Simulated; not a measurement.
## K₂CO₃: do the settings matter for the field gradients?

This input was run with an electronic-structure code:

```yaml
crystal:
  lattice:
    - [5.7421280225, 0.0, 0.0]
    - [-2.8710640113, 4.9728287393, 0.0]
    - [0.0, 0.0, 6.81586195]
  atoms:
    - { symbol: K, position: [0.6666666667, 0.3333333333, 0.75] }
    - { symbol: K, position: [0.3333333333, 0.6666666667, 0.25] }
    - { symbol: K, position: [0.0, 0.0, 0.5] }
    - { symbol: K, position: [0.0, 0.0, 0.0] }
    - { symbol: C, position: [0.3333333333, 0.6666666667, 0.75] }
    - { symbol: C, position: [0.6666666667, 0.3333333333, 0.25] }
    - { symbol: O, position: [0.5943483521, 0.797174176, 0.75] }
    - { symbol: O, position: [0.4056516479, 0.202825824, 0.25] }
    - { symbol: O, position: [0.797174176, 0.5943483521, 0.25] }
    - { symbol: O, position: [0.202825824, 0.797174176, 0.75] }
    - { symbol: O, position: [0.202825824, 0.4056516479, 0.75] }
    - { symbol: O, position: [0.797174176, 0.202825824, 0.25] }
kpoints:
  mp_grid: { grid: [4, 4, 3] }
scf:
  occupations: { method: fermi_dirac, width: 0.02 }
  lower_state_search: "off"
hamiltonian:
  xc: r2scan
  pseudopotentials: { kind: paw }
output:
  forces: true
  stress: true
  populations: true
  efg:
    quadrupole_moments_barn: { K: 0.0603, O: -0.02558 }
    contact_densities: true
```

It converged. Of its output the block on the nuclei alone is shown, without the SCF iterations, energies, forces and stress (one atom of each set):

```
--- PAW observables at the nuclei: V_zz in 10²¹ V/m², potentials from the cell's mean, atoms counted from 1 ---
  atom   1  K  V_zz =    +4.514461   η = 0.0000   by run symmetry: allowed   C_q = +6.5823 MHz
            electrostatic potential = -2063.259930 V   contact ρ = 34722.793792 e/Å³
  atom   3  K  V_zz =    -0.452973   η = 0.0000   by run symmetry: allowed   C_q = -0.6605 MHz
            electrostatic potential = -2064.149621 V   contact ρ = 34723.218598 e/Å³
  atom   5  C  V_zz =    +3.103963   η = 0.0000   by run symmetry: allowed
            electrostatic potential = -407.557716 V   contact ρ = 865.003236 e/Å³
  atom   7  O  V_zz =   -12.082502   η = 0.9880   by run symmetry: allowed   C_q = +7.4733 MHz
            electrostatic potential = -619.442317 V   contact ρ = 2151.639453 e/Å³
```

Task: Can these gradients be trusted, and how do they compare with a run on standard settings?

Result: Yes, as results of these settings. Against the standard input the change is `scf.lower_state_search`: not typed → off; `hamiltonian.xc`: pbe → r2scan. A site carries the number of its first atom; V_zz in 10²¹ V/m².

| site | V_zz standard | η standard | V_zz here | η here |
| --- | --- | --- | --- | --- |
| K1 | 4.33 | 0.00 | 4.51 | 0.00 |
| K3 | -0.49 | 0.00 | -0.45 | 0.00 |
| C | 2.62 | 0.00 | 3.10 | 0.00 |
| O | -11.64 | 0.99 | -12.08 | 0.99 |

The largest change of V_zz is on C, from 2.62 to 3.10. In per cent, |V_zz| changes by +4 on K, +18 on C, +4 on O (all sites that start above 0.5). The cutoff that the program takes moves with it, from 420 to 500 eV. At these positions, which the reference run relaxed to, the changed run has forces up to 0.5 eV/Å, so its atoms aren't at their own equilibrium.

Run times: of two timed runs behind this (inputs of 12 atoms), the shorter took 13 s of wall time and the longer 19 s, on one thread of Arm Neoverse V1. Launch command: `dft run input.yaml --threads 1 --pin off --max-ram 3072MiB --backend cpu --events-out ev --progress --plain --runs-dir out`. The hosts were shared, and the program was a development build.
